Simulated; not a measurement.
Here is a calculation.

The input input.yaml:

```yaml
crystal:
  lattice:
    - [0.0, 2.995, 2.995]
    - [2.995, 0.0, 2.995]
    - [2.995, 2.995, 0.0]
  atoms:
    - { symbol: Bi, position: [0.0, 0.0, 0.0] }
    - { symbol: Se, position: [0.5, 0.5, 0.5] }
hamiltonian:
  xc: lda
  pseudopotentials: { kind: paw }
kpoints:
  mp_grid: { grid: [6, 6, 6] }
scf:
  occupations: { method: fermi_dirac, width: 0.05 }
phonons:
  method: dfpt
```

Potentials or basis: built-in PAW.

Launch:

```console
$ dft run input.yaml --threads 2 --pin off --max-ram 5632MiB --backend cpu --events-out ev --progress --plain --runs-dir out
```

(1) Estimate the highest phonon frequency at Γ.

(2) What does it give for the band gap on the k mesh?

Results:

(1) 133 cm⁻¹.

(2) none (metal or under the smearing width).

Caveat: spin-orbit coupling is left out, which moves the levels of the heavy elements.

Run time: the LDA phonon run behind this took 5.4 s of wall time on 2 threads of Arm Neoverse V2, with a peak memory of 0.41 GiB. The host was shared with other jobs. The program was a development build.
